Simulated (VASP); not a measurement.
This VASP 6.6.1 run on Cs2InAgCl6 needs a look.

Contents of INCAR:

```
SYSTEM = Cs2InAgCl6
PREC = Accurate
ENCUT = 520
EDIFF = 1E-6
ISMEAR = 1
SIGMA = 2.0
LREAL = .FALSE.
LASPH = .TRUE.
NELM = 82
ALGO = Normal
ISIF = 2
LWAVE = .FALSE.
LCHARG = .TRUE.
GGA = PS
LELF = .TRUE.
LVHAR = .TRUE.
```

KPOINTS

```
Automatic mesh
0
G
  4 4 4
  0 0 0
```

The input POSCAR:

```
Cs2InAgCl6
1.0
    0.0000000000      5.2345000000      5.2345000000
    5.2345000000      0.0000000000      5.2345000000
    5.2345000000      5.2345000000      0.0000000000
Cs In Ag Cl
2 1 1 6
Direct
    0.7500000000      0.7500000000      0.7500000000
    0.2500000000      0.2500000000      0.2500000000
    0.0000000000      0.0000000000      0.0000000000
    0.5000000000      0.5000000000      0.5000000000
    0.7602100000      0.7602100000      0.2397900000
    0.2397900000      0.2397900000      0.7602100000
    0.7602100000      0.2397900000      0.7602100000
    0.2397900000      0.7602100000      0.7602100000
    0.2397900000      0.7602100000      0.2397900000
    0.7602100000      0.2397900000      0.2397900000
```

Potentials or basis: VASP PAW PBE potentials, release 64 (Cs_sv, In_d, Ag, Cl).

Command:

```bash
$ cat potpaw_PBE.64/Cs_sv/POTCAR potpaw_PBE.64/In_d/POTCAR potpaw_PBE.64/Ag/POTCAR potpaw_PBE.64/Cl/POTCAR > POTCAR
$ mpirun -np 1 vasp_std > vasp.out
```

OUTCAR:

```text
SYSTEM = Cs2InAgCl6
   PREC = Accurate
   ENCUT = 520
   EDIFF = 1E-6
   ISMEAR = 1
   LREAL = .FALSE.
   LASPH = .TRUE.
   NELM = 82
   ISIF = 2
   GGA = PS

 ion  position               nearest neighbor table
   1  0.750  0.750  0.750-
   2  0.250  0.250  0.250-
   3  0.000  0.000  0.000-   5 2.51   6 2.51   7 2.51   8 2.51   9 2.51  10 2.51
   4  0.500  0.500  0.500-   5 2.72   6 2.72   7 2.72   8 2.72   9 2.72  10 2.72
   5  0.760  0.760  0.240-   3 2.51   4 2.72
   6  0.240  0.240  0.760-   3 2.51   4 2.72
[... 205 lines left out ...]
  external PRESSURE =     -15.7616607 kB  Pullay stress =       0.0000000 kB

 VOLUME and BASIS-vectors are now :
 -----------------------------------------------------------------------------
  energy-cutoff  :      520.00
  volume of cell :      286.85
      direct lattice vectors                 reciprocal lattice vectors
     0.000000000  5.234500000  5.234500000    -0.095520107  0.095520107  0.095520107
     5.234500000  0.000000000  5.234500000     0.095520107 -0.095520107  0.095520107
     5.234500000  5.234500000  0.000000000     0.095520107  0.095520107 -0.095520107

 POSITION                                       TOTAL-FORCE (eV/Angst)
 -----------------------------------------------------------------------------------
      7.85175      7.85175      7.85175         0.000000      0.000000     -0.000000
      2.61725      2.61725      2.61725        -0.000000     -0.000000     -0.000000
      0.00000      0.00000      0.00000         0.000000      0.000000     -0.000000
      5.23450      5.23450      5.23450        -0.000000     -0.000000     -0.000000
      5.23450      5.23450      7.95864         0.000000      0.000000     -0.441348
      5.23450      5.23450      2.51036         0.000000      0.000000      0.441348
      5.23450      7.95864      5.23450         0.000000     -0.441348     -0.000000
      7.95864      5.23450      5.23450        -0.441348      0.000000     -0.000000
      5.23450      2.51036      5.23450         0.000000      0.441348     -0.000000
      2.51036      5.23450      5.23450         0.441348      0.000000     -0.000000
 -----------------------------------------------------------------------------------
    total drift:                                0.000000      0.000000      0.000000

  FREE ENERGIE OF THE ION-ELECTRON SYSTEM (eV)
  ---------------------------------------------------
  free  energy   TOTEN  =       -32.4935263047 eV

  energy  without entropy=      -35.4010135981  energy(sigma->0) =      -33.46268874
```

On the terminal:

```text
POSCAR found type information on POSCAR CsInAgCl
 POSCAR found :  4 types and      10 ions
 scaLAPACK will be used
 -----------------------------------------------------------------------------
|                                                                             |
|                                                                             |
|     You enforced a specific xc type in the INCAR file but a different       |
|     I HOPE YOU KNOW WHAT YOU ARE DOING!                                     |
|                                                                             |
 -----------------------------------------------------------------------------

 LDA part: xc-table for (Slater+PW92), standard interpolation
 POSCAR, INCAR and KPOINTS ok, starting setup
 FFT: planning ... GRIDC
 FFT: planning ... GRID_SOFT
 FFT: planning ... GRID
 WAVECAR not read
 entering main loop
```

Problem. What happened, and what is wrong with the input?

Solution. The calculation finished and met its thresholds. The input holds a flaw that was put in on purpose: smearing far too wide (ISMEAR = 1; SIGMA = 2). The program doesn't stop on it, so the numbers can't be trusted though the run ends normally.

Run times: of two timed runs behind this (inputs of 10 atoms), the shorter took 3.5 min of wall time and the longer 5 min, on one MPI rank of Intel Xeon Platinum 8488C (Sapphire Rapids). The hosts were shared with other jobs, which can slow a run.
